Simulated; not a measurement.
Input and command of a calculation (plane waves; scalar-relativistic PAW potentials unless the input names others):

```yaml
crystal:
  lattice:
    - [4.8553248985, -2.5784975359, -0.0869741344]
    - [4.8553248985, 2.5784975359, -0.0869741344]
    - [-2.6876869193, 0.0, 4.4628345809]
  atoms:
    - { symbol: Os, position: [3.53465e-05, 0.9999646535, 0.0] }
    - { symbol: O, position: [0.92869779, 0.3127127503, 0.93104754] }
    - { symbol: O, position: [0.6872872497, 0.07130221, 0.06895246] }
    - { symbol: O, position: [0.3107463547, 0.9267667409, 0.3092084502] }
    - { symbol: O, position: [0.0732332591, 0.6892536453, 0.6907915498] }
basis:
  ecutwfc: "30 meV"
kpoints:
  mp_grid: { grid: [6, 6, 6] }
hamiltonian:
  xc: pbe
scf:
  occupations: { method: gaussian, width: 0.02 }
  max_iter: 100
output:
  forces: true
  eigenvalues: true
  stress: true
```

```bash
dft run input.yaml --threads 1 --pin off --max-ram 2560MiB --backend cpu --events-out ev --progress --plain --runs-dir out
```

Task: Will this input run?

Result: The program refuses it, because of a cutoff in the wrong unit (basis.ecutwfc: 420 → "30 meV"). With the sound run's settings it is accepted.

Abridged log:
```
Error: inconsistent input (basis.ecutwfc, kpoints): the smallest per-k basis holds n_pw = 0 plane waves (k-point 1, counted from 0 among those solved) but the deck needs at least 21 band(s) per channel, and no run solves more bands than the smallest per-k basis has plane waves; raise basis.ecutwfc until the smallest per-k basis, which caps the automatic band count, holds at least 21 plane waves
```